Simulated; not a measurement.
# SrPb (CrB-type structure)

**What was measured.** A cell as deposited of orthorhombic SrPb (space group Cmcm), temperature not stated, from the Crystallography Open Database (1967), has axes, shortest first, 4.648, 5.018, 12.230 Å and 35.66 Å³/atom.

Level of theory: DFT, PBE, scalar-relativistic, no spin polarisation; plane waves to 420 eV with PAW datasets, 8×8×8 k-mesh, Gaussian smearing of 0.05 eV. The datasets are the program's generated set soft_2.

```yaml
crystal:
  lattice:
    - [2.56139, -6.20141, 0.00000]
    - [2.56139, 6.20141, 0.00000]
    - [0.00000, 0.00000, 4.71138]
  atoms:
    - { symbol: Sr, position: [0.86662, 0.13338, 0.25000] }
    - { symbol: Sr, position: [0.13338, 0.86662, 0.75000] }
    - { symbol: Pb, position: [0.58459, 0.41541, 0.25000] }
    - { symbol: Pb, position: [0.41541, 0.58459, 0.75000] }
```

The start was a prototype's sites filled with these elements; the Crystallography Open Database holds the compound in this structure.

The cell above was scaled in volume, and shape and atoms were relaxed at each volume within its symmetry. Energies are counted from the cell above.

Cell and atoms are those of this level's equilibrium.

```json
{"V (Å³/atom)": "35.36", "ΔE (meV/atom)": "10.8", "P (GPa)": "1.8"}
{"V (Å³/atom)": "35.92", "ΔE (meV/atom)": "5.6", "P (GPa)": "1.2"}
{"V (Å³/atom)": "36.67", "ΔE (meV/atom)": "1.3", "P (GPa)": "0.6"}
{"V (Å³/atom)": "37.42", "ΔE (meV/atom)": "0.0", "P (GPa)": "0.0"}
{"V (Å³/atom)": "38.17", "ΔE (meV/atom)": "1.2", "P (GPa)": "-0.5"}
{"V (Å³/atom)": "38.92", "ΔE (meV/atom)": "4.8", "P (GPa)": "-1.0"}
{"V (Å³/atom)": "40.04", "ΔE (meV/atom)": "13.9", "P (GPa)": "-1.6"}
{"V (Å³/atom)": "41.16", "ΔE (meV/atom)": "27.0", "P (GPa)": "-2.1"}
```

(1) What do the points give for the equilibrium volume, the bulk modulus and its pressure derivative (third-order Birch–Murnaghan)?

Answer:

(1) V0 = 37.42 Å³/atom, B0 = 28 GPa, B0′ = 4.6.

B0·V0 = 27.6 GPa × 37.42 Å³ = 6.45 eV/atom sets the scale: near the minimum ΔE ≈ ½ B0 V0 x², with x = V/V0 − 1, and a pressure of 0.28 GPa squeezes the volume by about 1 %. At the ends of the curve: x = −5.5 % predicts 9.8 meV/atom and the run gives 10.8; x = +10.0 % predicts 32.2 meV/atom and the run gives 27.0. Compression costs more and expansion less than the parabola says, since the crystal stiffens as it shrinks; B0′ measures that.

**Comparison.** The computed cell (4.711, 5.123, 12.403 Å, 37.42 Å³/atom) differs from the database's by +4.9 % in volume, about +1.6 % in length. PBE usually overestimates volumes by a few per cent. The static lattice also lacks zero-point motion and thermal expansion, roughly 1.2 to 3.0 % in volume at 300 K (room temperature assumed) by Grüneisen's rule, γ·3k_BT/(B0·V0) with γ of 1 to 2.5, so its own overestimate is larger than the figure. Spin–orbit coupling, left out, also moves the volume of such heavy elements' compounds.

These numbers lack spin–orbit coupling. The run is a metal.

Wall-clock times with 4 atoms in the input, where recorded: PBE fixed-volume relaxation (7 runs), 26 to 48 s each; PBE single point, 60 s. They ran on 2 threads of Intel Xeon 6975P-C (Granite Rapids). Launch command: `dft run input.yaml --threads 2 --pin off --max-ram 2662MiB --backend cpu --events-out ev --progress --plain --runs-dir out`. Each time covers all that its run computed. The hosts were shared, so the times are rough. The program was a development build.
